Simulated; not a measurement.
Wanted: the native input for a run.

* Task: relaxation of cell and atoms
* Functional: PBE
* Dispersion: D4
* Potentials or basis: built-in PAW
* Cutoff: 420 eV (not typed: the program's choice for these potentials)
* k mesh: 8 × 8 × 4
* Occupations: fermi-dirac, width 0.05 eV
* Spin: collinear spin, ferromagnetic start
* Starting moments: [0.0, 0.0, 3.0] μB

Crystal: FeI2.

```
I Fe
1.0
     4.04000    0.00000    0.00000
    -2.02000    3.49874    0.00000
     0.00000    0.00000    6.75000
I Fe
2 1
Cartesian
  2.0200 1.1662 5.0625
  0.0000 2.3325 1.6875
  0.0000 0.0000 0.0000
```

These files were run (other wordings do the same):

input.yaml

```yaml
crystal:
  lattice:
    - [4.04, 0.0, 0.0]
    - [-2.02, 3.4987426313, 0.0]
    - [0.0, 0.0, 6.75]
  atoms:
    - { symbol: I, position: [0.6666666667, 0.3333333333, 0.75] }
    - { symbol: I, position: [0.3333333333, 0.6666666667, 0.25] }
    - { symbol: Fe, position: [0.0, 0.0, 0.0], spin: 3.0 }
hamiltonian:
  xc: pbe
  pseudopotentials: { kind: paw }
  dispersion: d4
magnetization:
  spin_polarized: true
kpoints:
  mp_grid: { grid: [8, 8, 4] }
scf:
  occupations: { method: fermi_dirac, width: 0.05 }
output:
  forces: true
  stress: true
  eigenvalues: true
relax:
  f_tol: 0.01
  max_steps: 40
  cell: { stress_tol: 0.05 }
```

Potentials or basis: built-in PAW.

Launch:

```console
$ dft run input.yaml --threads 2 --pin off --max-ram 5632MiB --backend cpu --events-out ev --progress --plain --runs-dir out
```

Results of the run:

```
Relaxed volume                         : 29.83 Å³/atom
Relaxed cell                           : a = 3.942 Å, b = 3.942 Å, c = 6.651 Å, α = 90.00°, β = 90.00°, γ = 120.00°
Space group after relaxing (to 0.05 Å) : P-3m1 (No. 164)
Energy gained by relaxing              : 28.9 meV/atom
Ionic steps                            : 6
Pressure after relaxing                : 0.0 GPa
Band gap on the k mesh                 : none (metal or under the smearing width)
Net moment                             : 4.00 μB per cell
Absolute moment                        : 4.02 μB per cell
Site moments                           : I +0.17; Fe +3.41 μB
```

Caveat: the plane-wave basis is chosen anew once the cell has moved, so the energies of steps on either side of that aren't comparable; semilocal functionals often make such compounds metallic where correlation or magnetic order opens a gap, which also shifts bond lengths.

Run time: 48 s on 2 threads of Arm Neoverse V1, with other jobs on the host, peak memory 0.5 GiB.
